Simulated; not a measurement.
**ZnO: energy along a strain**

ZnO, P6_3mc, a = 3.249 Å, c = 5.204 Å (as given, not relaxed at this level: 4.9 GPa, forces to 0.03 eV/Å). The program: PBE, PAW, 420 eV, Γ-centred 12×12×6 mesh on 4 atoms, Gaussian smearing 0.05 eV; no spin polarisation. Cell vectors (Å): 3.249 0.000 0.000; -1.625 2.814 0.000; 0.000 0.000 5.204. The cell is strained by x per cent times the pattern (0 0 0 0 1 0) in the order xx yy zz yz xz xy (engineering shears), with fractional coordinates held. y is the free energy over the start, V0 = 11.896 Å³/atom. Symmetry makes y even in x.

```
x (%) y (meV/atom)
-6.00          7.41
-3.00          1.88
 0.00          0.00
 0.75          0.14
 1.50          0.49
 2.25          1.07
 3.75          2.92
 4.50          4.17
 5.25             ?
```

Q: Fit y = c2 x² + c4 x⁴ to the other rows, get the stiffness along the pattern, and predict the missing energy.

A: Least squares on the rows shown. y = 0.2087 x² − 8.470×10⁻⁵ x⁴. The clamped-ion stiffness p·C·p = 2 × 2.087 eV × 160.2 / 11.896 Å³ = 56 GPa, which is C55 in these axes (second derivative at the start, which stands under stress). At x = 5.25 the fit asked for gives 5.69 meV/atom. The run gave 5.68 meV/atom, so the fit is 0.01 meV/atom too high, within the rms miss on the fitted rows (0.02 meV/atom).

Timing: 9 of the runs behind this (PBE single point; inputs of 4 atoms) needed 9.7 to 33 s of wall time each (median 27 s), on one thread of AMD EPYC 7R43 (Zen 3). Launch command: `dft run input.yaml --threads 1 --pin off --max-ram 2560MiB --backend cpu --events-out ev --progress --plain --runs-dir out`. The hosts were shared, so the times are rough. The program was a development build.
